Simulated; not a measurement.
# TiB (Pnma): further runs, part 2 of 2

Earlier steps stand in the parts before.

**4. Relaxation of cell and atoms, PBEsol, target pressure 5 GPa, at which the enthalpy is minimised**

Contents of input.yaml:

```yaml
crystal:
  lattice:
    - [6.12, 0.0, 0.0]
    - [0.0, 3.06, 0.0]
    - [0.0, 0.0, 4.56]
  atoms:
    - { symbol: Ti, position: [0.677, 0.25, 0.377] }
    - { symbol: Ti, position: [0.323, 0.75, 0.623] }
    - { symbol: Ti, position: [0.823, 0.75, 0.877] }
    - { symbol: Ti, position: [0.177, 0.25, 0.123] }
    - { symbol: B, position: [0.529, 0.25, 0.897] }
    - { symbol: B, position: [0.471, 0.75, 0.103] }
    - { symbol: B, position: [0.971, 0.75, 0.397] }
    - { symbol: B, position: [0.029, 0.25, 0.603] }
hamiltonian:
  xc: pbesol
  pseudopotentials: { kind: paw }
kpoints:
  mp_grid: { grid: [5, 9, 6] }
scf:
  occupations: { method: fermi_dirac, width: 0.05 }
output:
  forces: true
  stress: true
  eigenvalues: true
  write_density: true
  write_potential: true
  elf: true
  volumetric_format: npy
relax:
  f_tol: 0.01
  max_steps: 40
  cell: { stress_tol: 0.05, p_target: 5.0 }
```

Potentials or basis: built-in PAW.

Started as:

```
dft run input.yaml --threads 4 --pin off --max-ram 11264MiB --backend cpu --events-out ev --progress --plain --runs-dir out
```

Standard output:

```text
Warning: RAYON_NUM_THREADS=4 ignored (pool sized by the plan → 4); use --threads N
Engine: dft, aarch64-unknown-linux-gnu
Pseudopotentials: kind: paw
Pseudopotential: Ti, paw, valence charge 12, recommended cutoff 420 eV (normal), Ti.paw
Pseudopotential: B, paw, valence charge 3, recommended cutoff 420 eV (normal), B.paw
Functional definition: PBEsol
  exchange = pbesol_x
  correlation = pbesol_c
Crystal: 8 atoms, lattice volume = 85.396 Å³
Basis set: ecut = 420 eV, 1657 PW (Γ), exchange–correlation on 90×48×64 points (8 copies of the dense FFT grid, shifted against one another)
Bands: 38, of which v1, the nominal top of the filled ones, is band 30 counted from 1 (29 counted from 0)
Symmetry: 8 space group operations
Space group: Pnma (ITA 62), of the structure as read, at distance tolerance 4.4e-5 Å
k-points: 60 of 270
Non-local potential: Ti, projectors of the file, l = 0: 3, l = 1: 2, l = 2: 3, l = 3: 1
Non-local potential: B, projectors of the file, l = 0: 2, l = 1: 2, l = 2: 1
PAW form: soft (Blöchl's): semilocal exchange-correlation on the pseudo side does not see the compensation charge
PAW frozen core: Ti, regenerated for the run's functional, and the local potential with it (the file was generated under x = pbe(κ = 0.804, μ = 0.2195149727645171), c = pbe(β = 0.06672455060314922))
PAW frozen core: B, regenerated for the run's functional, and the local potential with it (the file was generated under x = pbe(κ = 0.804, μ = 0.2195149727645171), c = pbe(β = 0.06672455060314922))
PAW one-centre angular grid: Ti, 590 points (default); XC on 64 Gauss nodes
PAW one-centre angular grid: B, 110 points (default); XC on 64 Gauss nodes
Initial density: superposition of atomic densities (neutral atoms: chi_scale 0, normalization atom), corrected by the library's trained network
Initial wavefunctions: pseudopotential atomic-orbital guess
Functional: x = pbesol(κ = 0.804, μ = 0.12345679012345678), c = pbesol(β = 0.046)
SCF iter   1: F=—  HF=-10513.368691 eV  |F-HF|=—  |Δ(HF+E_count)|=         —  Δρ=5.53e-3  dr2=3.08e-2  ethr=1.77e-3  ⟨swp⟩=4.4  Hψ=8825  notcnv=0  defer=19
[... 141 lines left out ...]
  E_closure    = 0.000000  (closes the sum)
  Σ components = -10513.379091   (vs F -10513.379091, Δ=0.00e0)
--- Forces (eV/Å), atoms counted from 1 ---
  atom   1  Ti    -0.00003243     0.00000000    -0.00005557
  atom   2  Ti     0.00003243     0.00000000     0.00005557
  atom   3  Ti     0.00003243     0.00000000    -0.00005557
  atom   4  Ti    -0.00003243     0.00000000     0.00005557
  atom   5  B      0.00003824     0.00000000    -0.00000948
  atom   6  B     -0.00003824     0.00000000     0.00000948
  atom   7  B     -0.00003824    -0.00000000    -0.00000948
  atom   8  B      0.00003824    -0.00000000     0.00000948
  max |Σ_I F_I| component: 0.00e0 eV/Å
--- Stress (GPa, compression-positive) ---
        4.999899       0.000000       0.000000
        0.000000       4.999770       0.000000
        0.000000       0.000000       4.999514
  P = ⅓ Tr σ = 4.9997 GPa (49.997 kbar)
--- Band table (eV; the first three rows and the last of 60) ---
  k-point 0: bands = ["-41.4178", "-41.3452", "-41.2907", "-41.2457", "-18.0474", "-18.0364", "-17.9787", "-17.8317", "-17.7492", "-17.7059", "-17.5925", "-17.5689", "-17.5048", "-17.4810", "-17.4312", "-17.4239", "3.3698", "5.1738", "9.0422", "9.4496", "10.7237", "11.6595", "11.8657", "11.9516", "12.5235", "13.1340", "13.5158", "13.8507", "15.1331", "15.2994", "15.4381", "15.7626", "16.0408", "16.1943", "16.2051", "16.5697", "16.7220", "16.9840"]
  k-point 1: bands = ["-41.4095", "-41.3385", "-41.2995", "-41.2522", "-18.0867", "-17.9911", "-17.9140", "-17.8851", "-17.7233", "-17.6925", "-17.5814", "-17.5658", "-17.5186", "-17.5183", "-17.4450", "-17.4354", "3.5295", "5.1140", "9.2168", "9.4197", "10.1952", "11.5405", "11.9569", "12.2514", "12.6830", "13.2136", "13.2482", "13.7993", "14.7682", "15.4457", "15.6571", "15.7796", "16.0548", "16.3688", "16.3913", "16.4807", "16.8475", "16.9869"]
  k-point 2: bands = ["-41.3866", "-41.3232", "-41.3200", "-41.2702", "-18.0909", "-17.9721", "-17.9065", "-17.8011", "-17.7218", "-17.6558", "-17.6035", "-17.5557", "-17.5552", "-17.5509", "-17.4879", "-17.4667", "3.9532", "4.8973", "9.2714", "9.3457", "10.0184", "11.1200", "12.0399", "12.7345", "12.7830", "12.9712", "13.2250", "13.7884", "14.1515", "15.1526", "15.7399", "16.2992", "16.3481", "16.4752", "16.6363", "16.9689", "16.9809", "17.0359"]
  k-point 59: bands = ["-41.3022", "-41.3022", "-41.2912", "-41.2912", "-18.0593", "-18.0593", "-18.0225", "-18.0225", "-17.7683", "-17.7683", "-17.6888", "-17.6888", "-17.5476", "-17.5476", "-17.5124", "-17.5124", "6.5311", "6.5311", "7.6085", "7.6085", "10.9799", "10.9799", "11.7559", "11.7559", "12.6565", "12.6565", "13.0050", "13.0050", "13.9592", "13.9592", "14.1834", "14.1834", "16.7018", "16.7018", "17.2565", "17.2565", "18.1145", "18.1145"]
--- Relaxed structure (7 steps of the walk, 7 accepted, 2 SCFs on fresh bases) ---
  F+E_penalty+E_count = -10513.37909118 eV   max|allowed force component| = 5.557e-5 eV/Å   (the final SCF, on the basis selected at the relaxed cell)
  cell:  # Å, volume = 81.3844 Å³
    - [6.011380738461997, 0.0, 0.0]
    - [0.0, 3.014122113956769, 0.0]
    - [0.0, 0.0, 4.4916533296684635]
  atoms:
    - { symbol: Ti, position: [0.6770613976724907, 0.25, 0.378397338123143] }
    - { symbol: Ti, position: [0.32293860232750926, 0.75, 0.6216026618768571] }
    - { symbol: Ti, position: [0.8229386023275094, 0.75, 0.8783973381231428] }
    - { symbol: Ti, position: [0.17706139767249074, 0.25, 0.12160266187685707] }
    - { symbol: B, position: [0.5304861031404677, 0.25, 0.899379328119741] }
    - { symbol: B, position: [0.4695138968595323, 0.75, 0.10062067188025893] }
    - { symbol: B, position: [0.9695138968595325, 0.75, 0.399379328119741] }
    - { symbol: B, position: [0.030486103140467683, 0.25, 0.6006206718802589] }
```

rho_z.tsv:

```text
# z_ang	rho[e/angstrom^3]
# format = dft-planar-average/11
# lattice	6.011380738	0.000000000	0.000000000
# lattice	0.000000000	3.014122114	0.000000000
# lattice	0.000000000	0.000000000	4.491653330
# sites	8
# site	22	4.070073845	0.753530528	1.699629664
# site	22	1.941306894	2.260591585	2.792023666
# site	22	4.946997263	2.260591585	3.945456329
# site	22	1.064383475	0.753530528	0.546197001
# site	5	3.188953942	0.753530528	4.039700154
# site	5	2.822426796	2.260591585	0.451953176
# site	5	5.828117165	2.260591585	1.793873489
# site	5	0.183263573	0.753530528	2.697779841
0.000000	6.635900e-1
0.140364	6.975639e-1
0.280728	7.719119e-1
0.421092	8.331030e-1
0.561457	8.472513e-1
0.701821	8.052160e-1
[... 24 lines left out ...]
4.210925	7.719119e-1
4.351289	6.975639e-1
```

It took 29 s on 4 threads of Arm Neoverse V2, shared host; peak memory 0.52 GiB.

Results:

- Free energy: -10513.3791 eV
- Relaxed volume: 10.17 Å³/atom
- Relaxed cell: a = 6.011 Å, b = 3.014 Å, c = 4.492 Å, α = 90.00°, β = 90.00°, γ = 90.00°
- Space group after relaxing (to 0.05 Å): Pnma (No. 62)
- Energy change on relaxing (the enthalpy is what falls): -2.7 meV/atom
- Ionic steps: 9
- Pressure after relaxing: 5.0 GPa
- Band gap on the k mesh: none (metal or under the smearing width)

Step by step:
| step | energy change (eV) | largest force (eV/Å) | volume (Å³) |
| --- | --- | --- | --- |
| 1 | 0.0000 | 0.2598 | 85.40 |
| 2 | 0.0303 | 0.2280 | 80.38 |
| 3 | -0.0236 | 0.1355 | 81.45 |
| 4 | -0.0254 | 0.0588 | 81.45 |
| 5 | -0.0228 | 0.0150 | 81.36 |
| 6 | -0.0242 | 0.0013 | 81.40 |
| 7 | -0.0218 | 0.0019 | 81.40 |
| 8 | -0.0215 | 0.0001 | 81.38 |
| 9 | -0.0214 | 0.0001 | 81.38 |

Final structure:
```
CELL_PARAMETERS angstrom
6.01138 0.00000 0.00000
0.00000 3.01412 0.00000
0.00000 0.00000 4.49165
ATOMIC_POSITIONS crystal
Ti 0.67706 0.25000 0.37840
Ti 0.32294 0.75000 0.62160
Ti 0.82294 0.75000 0.87840
Ti 0.17706 0.25000 0.12160
B 0.53049 0.25000 0.89938
B 0.46951 0.75000 0.10062
B 0.96951 0.75000 0.39938
B 0.03049 0.25000 0.60062
```

Caveat: the plane-wave basis is chosen anew once the cell has moved, so the energies of steps on either side of that aren't comparable; the PAW data sets come from PBE, with cores solved anew for the run's functional, which leaves a small shift of forces and pressure.

**5. Relaxation of cell and atoms, PBEsol, target pressure 10 GPa, at which the enthalpy is minimised**

input.yaml: that of step 4 with these lines changed.

```diff
@@ -32,2 +32,2 @@
   max_steps: 40
-  cell: { stress_tol: 0.05, p_target: 5.0 }
+  cell: { stress_tol: 0.05, p_target: 10.0 }
```

Started as:

```
dft run input.yaml --threads 4 --pin off --max-ram 11264MiB --backend cpu --events-out ev --progress --plain --runs-dir out
```

Wall time 25 s (4 threads of Arm Neoverse V2, shared host); peak memory 0.53 GiB.

It converged, with:

```
Free energy                                            : -10513.3042 eV
Relaxed volume                                         : 9.97 Å³/atom
Relaxed cell                                           : a = 5.971 Å, b = 2.996 Å, c = 4.460 Å, α = 90.00°, β = 90.00°, γ = 90.00°
Space group after relaxing (to 0.05 Å)                 : Pnma (No. 62)
Energy change on relaxing (the enthalpy is what falls) : +6.7 meV/atom
Ionic steps                                            : 8
Pressure after relaxing                                : 10.0 GPa
Band gap on the k mesh                                 : none (metal or under the smearing width)
```

The path:
```csv
step,energy change (eV),largest force (eV/Å),volume (Å³)
1,0.0000,0.2598,85.40
2,0.2201,0.3704,78.01
3,0.0415,0.1673,79.97
4,0.0469,0.0854,79.84
5,0.0544,0.0147,79.71
6,0.0501,0.0026,79.77
7,0.0502,0.0001,79.77
8,0.0534,0.0008,79.77
```

Final structure:
```
Ti B
1.0
     5.97071    0.00000    0.00000
     0.00000    2.99560    0.00000
     0.00000    0.00000    4.46007
Ti B
4 4
Direct
  0.67684 0.25000 0.37888
  0.32316 0.75000 0.62112
  0.82316 0.75000 0.87888
  0.17684 0.25000 0.12112
  0.53070 0.25000 0.89881
  0.46930 0.75000 0.10119
  0.96930 0.75000 0.39881
  0.03070 0.25000 0.60119
```

Levels at points of the mesh, in eV from the Fermi level:
```tsv
k point	band 28	band 29	band 30	band 31	band 32	band 33
(0.00, 0.00, 0.00)	-0.59	0.70	0.85	0.99	1.33	1.61
(0.00, 0.00, -0.50)	-0.95	-0.07	-0.07	1.73	1.73	2.26
```

Caveat: the plane-wave basis is chosen anew once the cell has moved, so the energies of steps on either side of that aren't comparable; the PAW data sets come from PBE, with cores solved anew for the run's functional, which leaves a small shift of forces and pressure.

**6. Relaxation of cell and atoms, PBEsol, target pressure 20 GPa, at which the enthalpy is minimised**

input.yaml: that of step 5 with these lines changed.

```diff
@@ -32,2 +32,2 @@
   max_steps: 40
-  cell: { stress_tol: 0.05, p_target: 10.0 }
+  cell: { stress_tol: 0.05, p_target: 20.0 }
```

Potentials or basis: built-in PAW.

Started as:

```
dft run input.yaml --threads 4 --pin off --max-ram 11264MiB --backend cpu --events-out ev --progress --plain --runs-dir out
```

It took 30 s on 4 threads of Arm Neoverse V2, shared host; peak memory 0.53 GiB.

It converged, with:

* Free energy: -10513.0402 eV
* Relaxed volume: 9.62 Å³/atom
* Relaxed cell: a = 5.897 Å, b = 2.962 Å, c = 4.404 Å, α = 90.00°, β = 90.00°, γ = 90.00°
* Space group after relaxing (to 0.05 Å): Pnma (No. 62)
* Energy change on relaxing (the enthalpy is what falls): +39.7 meV/atom
* Ionic steps: 10
* Pressure after relaxing: 20.0 GPa
* Band gap on the k mesh: none (metal or under the smearing width)

Step by step:
```
step  energy change (eV)  largest force (eV/Å)  volume (Å³)
   1              0.0000                0.2598        85.40
   2              0.6601                0.4595        74.88
   3              0.2711                0.2008        77.31
   4              0.3020                0.1081        77.02
   5              0.3152                0.0277        76.91
   6              0.3112                0.0052        76.93
   7              0.3111                0.0003        76.93
   8              0.3156                0.0011        76.93
   9              0.3174                0.0000        76.92
  10              0.3175                0.0000        76.92
```

Final structure:
```cif
data_structure
_symmetry_space_group_name_H-M 'P 1'
_symmetry_Int_Tables_number 1
_cell_length_a 5.8968
_cell_length_b 2.9619
_cell_length_c 4.4040
_cell_angle_alpha 90.000
_cell_angle_beta 90.000
_cell_angle_gamma 90.000
_cell_volume 76.92
loop_
_atom_site_label
_atom_site_type_symbol
_atom_site_fract_x
_atom_site_fract_y
_atom_site_fract_z
_atom_site_occupancy
Ti1 Ti 0.67643 0.25000 0.37970 1
Ti2 Ti 0.32357 0.75000 0.62030 1
Ti3 Ti 0.82357 0.75000 0.87970 1
Ti4 Ti 0.17643 0.25000 0.12030 1
B1 B 0.53107 0.25000 0.89789 1
B2 B 0.46893 0.75000 0.10211 1
B3 B 0.96893 0.75000 0.39789 1
B4 B 0.03107 0.25000 0.60211 1
```

Levels at points of the mesh, in eV from the Fermi level:
| k point | band 27 | band 28 | band 29 | band 30 | band 31 | band 32 | band 33 | band 34 |
| --- | --- | --- | --- | --- | --- | --- | --- | --- |
| (0.00, 0.00, 0.00) | -0.88 | -0.54 | 0.75 | 0.87 | 1.03 | 1.38 | 1.68 | 1.84 |
| (0.00, 0.00, -0.50) | -0.99 | -0.99 | -0.07 | -0.07 | 1.81 | 1.81 | 2.38 | 2.38 |

Caveat: the plane-wave basis is chosen anew once the cell has moved, so the energies of steps on either side of that aren't comparable; the PAW data sets come from PBE, with cores solved anew for the run's functional, which leaves a small shift of forces and pressure.

**7. Relaxation of cell and atoms, PBEsol, target pressure 30 GPa, at which the enthalpy is minimised**

input.yaml: that of step 6 with these lines changed.

```diff
@@ -25,6 +25,2 @@
   eigenvalues: true
-  write_density: true
-  write_potential: true
-  elf: true
-  volumetric_format: npy
 relax:
@@ -32,2 +28,2 @@
   max_steps: 40
-  cell: { stress_tol: 0.05, p_target: 20.0 }
+  cell: { stress_tol: 0.05, p_target: 30.0 }
```

Potentials or basis: built-in PAW.

Started as:

```
dft run input.yaml --threads 4 --pin off --max-ram 11264MiB --backend cpu --events-out ev --progress --plain --runs-dir out
```

Standard output:

```text
Warning: RAYON_NUM_THREADS=4 ignored (pool sized by the plan → 4); use --threads N
[... 7 set-up lines as earlier in the session ...]
Crystal: 8 atoms, lattice volume = 85.396 Å³
Basis set: ecut = 420 eV, 1657 PW (Γ), exchange–correlation on 90×48×64 points (8 copies of the dense FFT grid, shifted against one another)
Bands: 38, of which v1, the nominal top of the filled ones, is band 30 counted from 1 (29 counted from 0)
[... 1 set-up line as earlier in the session ...]
[... 183 lines left out ...]
  P = ⅓ Tr σ = 29.9959 GPa (299.959 kbar)
--- Band table (eV; the first three rows and the last of 60) ---
  k-point 0: bands = ["-39.6985", "-39.5891", "-39.5181", "-39.4494", "-16.4291", "-16.4151", "-16.3415", "-16.1437", "-16.0307", "-15.9849", "-15.8253", "-15.7792", "-15.7203", "-15.6807", "-15.6133", "-15.6063", "4.5483", "6.5379", "10.3773", "10.6950", "12.0116", "13.0290", "13.1546", "13.2808", "13.9100", "14.6160", "15.0667", "15.4311", "16.7068", "16.8053", "16.9720", "17.3404", "17.6578", "17.8151", "17.8389", "18.3041", "18.3850", "18.7494"]
  k-point 1: bands = ["-39.6868", "-39.5796", "-39.5306", "-39.4585", "-16.4870", "-16.3503", "-16.2556", "-16.2177", "-15.9939", "-15.9673", "-15.8109", "-15.7752", "-15.7381", "-15.7317", "-15.6292", "-15.6213", "4.7271", "6.4704", "10.5447", "10.7205", "11.5375", "12.8763", "13.2803", "13.5842", "14.0125", "14.5959", "14.7436", "15.3957", "16.2700", "16.9899", "17.2030", "17.3894", "17.6940", "18.0113", "18.0706", "18.1517", "18.5399", "18.7841"]
  k-point 2: bands = ["-39.6544", "-39.5644", "-39.5538", "-39.4838", "-16.4951", "-16.3366", "-16.2389", "-16.1049", "-15.9910", "-15.9191", "-15.8452", "-15.7867", "-15.7715", "-15.7626", "-15.6810", "-15.6621", "5.1993", "6.2328", "10.6315", "10.6551", "11.4744", "12.4638", "13.3626", "14.0658", "14.1438", "14.2653", "14.5990", "15.2667", "15.5575", "16.6871", "17.3229", "17.9286", "18.0389", "18.1324", "18.3530", "18.6981", "18.7854", "18.8018"]
  k-point 59: bands = ["-39.5317", "-39.5317", "-39.5151", "-39.5151", "-16.4552", "-16.4552", "-16.4048", "-16.4048", "-16.0550", "-16.0550", "-15.9466", "-15.9466", "-15.7675", "-15.7675", "-15.7185", "-15.7185", "7.8263", "7.8263", "8.9090", "8.9090", "12.3914", "12.3914", "13.1226", "13.1226", "14.0615", "14.0615", "14.4187", "14.4187", "15.3992", "15.3992", "15.6240", "15.6240", "18.3922", "18.3922", "19.0365", "19.0365", "19.9857", "19.9857"]
--- Relaxed structure (8 steps of the walk, 8 accepted, 2 SCFs on fresh bases) ---
  F+E_penalty+E_count = -10512.66407318 eV   max|allowed force component| = 1.249e-4 eV/Å   (the final SCF, on the basis selected at the relaxed cell)
  cell:  # Å, volume = 74.4979 Å³
    - [5.832188278897305, 0.0, 0.0]
    - [0.0, 2.9322328016832557, 0.0]
    - [0.0, 0.0, 4.3562643783601835]
  atoms:
    - { symbol: Ti, position: [0.676063238108927, 0.24999999999999997, 0.38037553853738393] }
    - { symbol: Ti, position: [0.323936761891073, 0.7499999999999998, 0.6196244614626157] }
    - { symbol: Ti, position: [0.8239367618910731, 0.7499999999999998, 0.8803755385373837] }
    - { symbol: Ti, position: [0.17606323810892702, 0.24999999999999997, 0.11962446146261592] }
    - { symbol: B, position: [0.5313758250256021, 0.24999999999999997, 0.8972237657797189] }
    - { symbol: B, position: [0.4686241749743979, 0.7499999999999998, 0.10277623422028109] }
    - { symbol: B, position: [0.9686241749743979, 0.7499999999999998, 0.3972237657797188] }
    - { symbol: B, position: [0.03137582502560206, 0.24999999999999997, 0.6027762342202809] }
```

Wall time 27 s (4 threads of Arm Neoverse V2, shared host); peak memory 0.52 GiB.

Results:

* Free energy: -10512.6641 eV
* Relaxed volume: 9.31 Å³/atom
* Relaxed cell: a = 5.832 Å, b = 2.932 Å, c = 4.356 Å, α = 90.00°, β = 90.00°, γ = 90.00°
* Space group after relaxing (to 0.05 Å): Pnma (No. 62)
* Energy change on relaxing (the enthalpy is what falls): +86.7 meV/atom
* Ionic steps: 10
* Pressure after relaxing: 30.0 GPa
* Band gap on the k mesh: none (metal or under the smearing width)

The path:
```tsv
step	energy change (eV)	largest force (eV/Å)	volume (Å³)
1	0.0000	0.2598	85.40
2	0.7345	0.3920	74.37
3	0.6742	0.2000	74.60
4	0.6887	0.0784	74.50
5	0.6884	0.0048	74.50
6	0.6849	0.0057	74.52
7	0.6856	0.0002	74.51
8	0.6911	0.0011	74.51
9	0.6936	0.0002	74.50
10	0.6936	0.0002	74.50
```

Final structure:
```
Ti B
1.0
     5.83219    0.00000    0.00000
     0.00000    2.93223    0.00000
     0.00000    0.00000    4.35626
Ti B
4 4
Direct
  0.67606 0.25000 0.38038
  0.32394 0.75000 0.61962
  0.82394 0.75000 0.88038
  0.17606 0.25000 0.11962
  0.53138 0.25000 0.89722
  0.46862 0.75000 0.10278
  0.96862 0.75000 0.39722
  0.03138 0.25000 0.60278
```

Caveat: the plane-wave basis is chosen anew once the cell has moved, so the energies of steps on either side of that aren't comparable; the PAW data sets come from PBE, with cores solved anew for the run's functional, which leaves a small shift of forces and pressure.

**8. Overview**

| cell | target pressure (GPa) | gap on the mesh (eV) | pressure (GPa) |
| --- | --- | --- | --- |
| relaxed | 0 | none | 0.0 |
| relaxed to 2 GPa | 2 | none | 2.0 |
| relaxed to 5 GPa | 5 | none | 5.0 |
| relaxed to 10 GPa | 10 | none | 10.0 |
| relaxed to 20 GPa | 20 | none | 20.0 |
| relaxed to 30 GPa | 30 | none | 30.0 |

Alike in all rows: task relaxation of cell and atoms; level PBEsol; potentials or basis built-in PAW; no spin polarisation; k mesh 5 × 9 × 6; cutoff (eV) 420; smearing fermi-dirac 0.05 eV.

Caveats: the plane-wave basis is chosen anew once the cell has moved, so the energies of steps on either side of that aren't comparable; the PAW data sets come from PBE, with cores solved anew for the run's functional, which leaves a small shift of forces and pressure.

Total energies depend on the potentials used, so only differences within one code and one set of settings carry meaning.
